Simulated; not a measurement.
## MgNi3C: the effect of fixed moment

MgNi3C:

```
Ni Mg C
1.0
     3.80890    0.00000    0.00000
     0.00000    3.80890    0.00000
     0.00000    0.00000    3.80890
Ni Mg C
3 1 1
Direct
  0.50000 0.50000 0.00000
  0.50000 0.00000 0.50000
  0.00000 0.50000 0.50000
  0.00000 0.00000 0.00000
  0.50000 0.50000 0.50000
```

Alike in all runs:

* Program: an electronic-structure code
* Task: single point
* Functional: PBE
* Potentials or basis: built-in PAW
* Cutoff: 420 eV (not typed: the program's choice for these potentials)
* k mesh: 6 × 6 × 6
* Occupations: fermi-dirac, width 0.05 eV

```csv
fixed moment,spin,starting moments,energy over the lowest run (meV/atom),pressure (GPa)
0,"collinear spin, program default start",-,0.0,1.3
0.8,"collinear spin, ferromagnetic start","[0.2666666667, 0.2666666667, 0.2666666667, 0.0, 0.0] μB",5.0,1.5
1.5,"collinear spin, ferromagnetic start","[0.5, 0.5, 0.5, 0.0, 0.0] μB",?,?
2.2,"collinear spin, ferromagnetic start","[0.7333333333, 0.7333333333, 0.7333333333, 0.0, 0.0] μB",84.8,3.9
3,"collinear spin, ferromagnetic start","[1.0, 1.0, 1.0, 0.0, 0.0] μB",208.6,6.6
3.8,"collinear spin, ferromagnetic start","[1.2666666667, 1.2666666667, 1.2666666667, 0.0, 0.0] μB",428.6,10.2
4.5,"collinear spin, ferromagnetic start","[1.5, 1.5, 1.5, 0.0, 0.0] μB",682.3,15.2
6,"collinear spin, ferromagnetic start","[2.0, 2.0, 2.0, 0.0, 0.0] μB",1328.0,26.2
```

Task: What does the run with fixed moment 1.5 give?

Result: Energy over the lowest run 26.9 meV/atom; pressure 2.3 GPa.

Worked out: A parabola through the other rows of the energy over the lowest run, of slope 71.3 meV/atom per unit of fixed moment there, gives 8.7 meV/atom, against the run's 26.9. A parabola through the other rows of the pressure, of slope 1.79 GPa per unit of fixed moment there, gives 2.2 GPa, against the run's 2.3.

Caveats: the total moment is fixed, so each spin has its own Fermi level; the thresholds are loose for stress.

Time and hardware: 8 timed runs behind this (PBE single point; inputs of 5 atoms) needed 1.6 to 4.8 s of wall time each (median 3.2 s), on 2 threads of Arm Neoverse V2. Launch command: `dft run input.yaml --threads 2 --pin off --max-ram 5632MiB --backend cpu --events-out ev --progress --plain --runs-dir out`. The hosts were shared, and the program was a development build.
